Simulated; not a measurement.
# MnO2 (R-3m): a series of runs, part 2 of 2

The steps go on from the part before.

## Step 9: Single point, LDA, collinear spin, ferromagnetic start, 11.02 Å³/atom (volume scaled by 1.02)

The input, input.yaml:

```yaml
crystal:
  lattice:
    - [1.4378949485, 0.8301690355, 4.6142895739]
    - [-1.4378949485, 0.8301690355, 4.6142895739]
    - [0.0, -1.6603380711, 4.6142895739]
  atoms:
    - { symbol: Mn, position: [0.0, 0.0, 0.0], spin: 4.0 }
    - { symbol: O, position: [0.73563551, 0.73563551, 0.73563551] }
    - { symbol: O, position: [0.26436449, 0.26436449, 0.26436449] }
kpoints:
  mp_grid: { grid: [11, 11, 11] }
scf:
  occupations: { method: fermi_dirac, width: 0.05 }
hamiltonian:
  xc: lda
  pseudopotentials: { kind: all_electron, lapw: { basis_error: 0.002 } }
magnetization:
  spin_polarized: true
output:
  forces: true
  stress: true
  eigenvalues: true
```

Potentials or basis: all-electron LAPW, scalar-relativistic.

Started as:

```bash
dft run input.yaml --threads 4 --pin off --max-ram 12288MiB --backend cpu --events-out ev --progress --plain --runs-dir out
```

Wall time 18 s (4 threads of Intel Xeon Platinum 8488C (Sapphire Rapids), shared host); peak memory 0.98 GiB.

It converged, with:

```
Free energy            : -35542.8033 eV
Pressure               : -12.0 GPa
Largest force          : 0.798 eV/Å
Band gap on the k mesh : 0.55 eV, indirect (least direct gap 0.61 eV)
Net moment             : 3.00 μB per cell
Absolute moment        : 3.03 μB per cell
Site moments           : Mn +2.72; O +0.05 μB
```

Caveat: an odd mesh through Γ misses points on the zone boundary, where band edges often lie; a cell with one magnetic atom can't hold antiferromagnetic order, which such compounds often take.

## Step 10: Single point, LDA, collinear spin, ferromagnetic start, 11.23 Å³/atom (volume scaled by 1.04)

input.yaml: that of step 9 with these lines changed.

```diff
@@ -2,5 +2,5 @@
   lattice:
-    - [1.4378949485, 0.8301690355, 4.6142895739]
-    - [-1.4378949485, 0.8301690355, 4.6142895739]
-    - [0.0, -1.6603380711, 4.6142895739]
+    - [1.4472321903, 0.8355598946, 4.6442533328]
+    - [-1.4472321903, 0.8355598946, 4.6442533328]
+    - [0.0, -1.6711197893, 4.6442533328]
   atoms:
```

Started as:

```bash
dft run input.yaml --threads 4 --pin off --max-ram 12288MiB --backend cpu --events-out ev --progress --plain --runs-dir out
```

Wall time 19 s (4 threads of Intel Xeon Platinum 8488C (Sapphire Rapids), shared host); peak memory 0.97 GiB.

The run converged. Its results:

```yaml
Free_energy: -35542.7483 eV
Pressure: -15.1 GPa
Largest_force: 1.042 eV/Å
Band_gap_on_the_k_mesh: 0.62 eV, indirect (least direct gap 0.68 eV)
Net_moment: 3.00 μB per cell
Absolute_moment: 3.04 μB per cell
Site_moments: Mn +2.75; O +0.04 μB
```

Caveat: an odd mesh through Γ misses points on the zone boundary, where band edges often lie; a cell with one magnetic atom can't hold antiferromagnetic order, which such compounds often take; forces of over 1 eV/Å show positions far from the minimum, so gaps and moduli don't describe the material at rest.

## Step 11: Single point, LDA, collinear spin, ferromagnetic start, 11.45 Å³/atom (volume scaled by 1.06)

input.yaml: that of step 10 with these lines changed.

```diff
@@ -2,5 +2,5 @@
   lattice:
-    - [1.4472321903, 0.8355598946, 4.6442533328]
-    - [-1.4472321903, 0.8355598946, 4.6442533328]
-    - [0.0, -1.6711197893, 4.6442533328]
+    - [1.4564504782, 0.8408820756, 4.6738353618]
+    - [-1.4564504782, 0.8408820756, 4.6738353618]
+    - [0.0, -1.6817641514, 4.6738353618]
   atoms:
```

Started as:

```bash
dft run input.yaml --threads 4 --pin off --max-ram 12288MiB --backend cpu --events-out ev --progress --plain --runs-dir out
```

Run time: 22 s. Hardware: 4 threads of Intel Xeon Platinum 8488C (Sapphire Rapids), shared host; peak memory 0.99 GiB.

It converged, with:

```
Free energy            : -35542.6813 eV
Pressure               : -17.9 GPa
Largest force          : 1.267 eV/Å
Band gap on the k mesh : 0.69 eV, indirect (least direct gap 0.75 eV)
Net moment             : 3.00 μB per cell
Absolute moment        : 3.05 μB per cell
Site moments           : Mn +2.77; O +0.03 μB
```

Caveat: an odd mesh through Γ misses points on the zone boundary, where band edges often lie; a cell with one magnetic atom can't hold antiferromagnetic order, which such compounds often take; forces of over 1 eV/Å show positions far from the minimum, so gaps and moduli don't describe the material at rest.

## Step 12: Equation of state, LDA, collinear spin, ferromagnetic start

Potentials or basis: all-electron LAPW, scalar-relativistic.

This step only gathers the single runs of the series.

What came out:

* Equilibrium volume: 10.37 Å³/atom
* Bulk modulus at fixed shape and positions: 227 GPa
* Pressure derivative of the bulk modulus: 4.6

Energy against volume, from the lowest point:
```csv
volume (Å³/atom),energy (meV/atom)
10.152,3.24
10.368,0.00
10.584,3.12
10.800,11.90
11.016,25.74
11.232,44.08
11.448,66.40
```

Caveat: the cell was scaled at fixed shape and fractional positions, which overstates the stiffness of a crystal with free parameters, most of all of layers and chains.

## Step 13: For comparison

An earlier run on the cell as given: functional PBEsol; potentials or basis all-electron LAPW, scalar-relativistic; cutoff 452 eV (chosen from the basis error); basis error allowed 0.001 eV/atom; k mesh 11 × 11 × 11; occupations fermi-dirac, width 0.05 eV; collinear spin, ferromagnetic start; starting moments [4.0, 0.0, 0.0] μB.

- Pressure: -2.0 GPa
- Largest force: 0.161 eV/Å
- Band gap on the k mesh: 0.78 eV, indirect (least direct gap 0.85 eV)
- Net moment: 3.00 μB per cell
- Absolute moment: 3.04 μB per cell
- Site moments: Mn +2.72; O +0.05 μB
- Loewdin charges: Mn +1.45; O -0.67 e

## Step 14: The runs side by side

| task | level | cutoff (eV) | basis error allowed | gap on the mesh (eV) | pressure (GPa) | moment (μB) | largest force (eV/Å) |
| --- | --- | --- | --- | --- | --- | --- | --- |
| band structure | PBEsol | 418 | 0.002 eV/atom | 0.78 | -2.0 | 3.00 | 0.16 |
| band structure | LDA | 417 | 0.002 eV/atom | 0.48 | -8.5 | 3.00 | 0.53 |
| band structure | r2SCAN | 418 | 0.002 eV/atom | 1.99 | -0.8 | 3.00 | 0.09 |
| equation of state | LDA | - | 0.002 eV/atom | - | - | - | - |
| single point | PBEsol | 452 | 0.001 eV/atom | 0.78 | -2.0 | 3.00 | 0.16 |

Alike in all rows: potentials or basis all-electron LAPW, scalar-relativistic; spin collinear, ferromagnetic start; cell as given; k mesh 11 × 11 × 11; smearing fermi-dirac 0.05 eV.

On the cell as given the gap runs from 0.48 eV (LDA) to 1.99 eV (r2SCAN). The pressure there spans -8.5 GPa (LDA) to -0.8 GPa (r2SCAN); a positive pressure means that this level wants a larger cell, a negative one a smaller.

Caveats: a cell with one magnetic atom can't hold antiferromagnetic order, which such compounds often take (some runs); the cell was scaled at fixed shape and fractional positions, which overstates the stiffness of a crystal with free parameters, most of all of layers and chains (some runs); an odd mesh through Γ misses points on the zone boundary, where band edges often lie (some runs).

Compare energies only between runs with the same functional and basis.
